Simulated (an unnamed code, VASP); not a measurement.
**Bi2Te2Se in VASP and in the unnamed code**

```xyz
10
Lattice="4.3507 0.0000 0.0000 -2.1753 3.7678 0.0000 0.0000 0.0000 32.8806" Properties=species:S:1:pos:R:3 pbc="T T T"
Te    0.0000    0.0000    7.5006
Te    0.0000    2.5119   14.7584
Te    2.1753    1.2559   18.1223
Te    0.0000    0.0000   25.3800
Bi    0.0000    2.5119    9.2594
Bi    0.0000    0.0000   12.9920
Bi    0.0000    0.0000   19.8887
Bi    2.1753    1.2559   23.6213
Se    2.1753    1.2559   11.1273
Se    0.0000    2.5119   21.7532
```

Alike in both runs: functional PBE; k mesh 9 × 9 × 1; occupations gaussian, width 0.05 eV; no spin polarisation.

The unnamed code relaxed the structure, and its values are those at the end. VASP's run is a single point on that final structure, the one shown.

|  | VASP | unnamed code |
| --- | --- | --- |
| version | VASP 6.6.1 | unnamed code |
| potentials or method | VASP PAW PBE potentials, release 64 (Te, Bi_d, Se) | scalar-relativistic, plane waves, PAW |
| plane-wave cutoff (eV) | 520 | 420 |
| valence electrons in the cell | 96 | 156 |

```csv
,VASP,unnamed code,unnamed code less VASP
gap on the k mesh at the Fermi level (eV),0.72,0.73,+0.014
least direct gap on the mesh (eV),0.72,0.73,+0.014
rms of the force components (eV/Å),0.005,0.000,-0.0048
```

The two sets of potentials don't hold the same shells in valence. The unnamed code warned: «xc_potential_rough_in_thin_density».

Caveats: spin-orbit coupling is left out, which as a rule narrows the gap of such compounds by several tenths of an eV.

How long it took:

|  | VASP | unnamed code |
| --- | --- | --- |
| wall time | not given | 208 s |
| run on | 1 core | 1 thread |
| processor | AMD EPYC 7R13 (Zen 3) | Intel Xeon at 2.7 GHz |
| launch command | `mpirun -np 1 vasp_std > vasp.out` | `dft run input.yaml --threads 1 --pin off --max-ram 2560MiB --backend cpu --events-out ev --progress --plain --runs-dir out` |

Each run was timed once on a host shared with other jobs, which can slow it. The unnamed code's time covers its whole relaxation, of 3 steps. The unnamed code was a development build. These times show the scale of the cost.
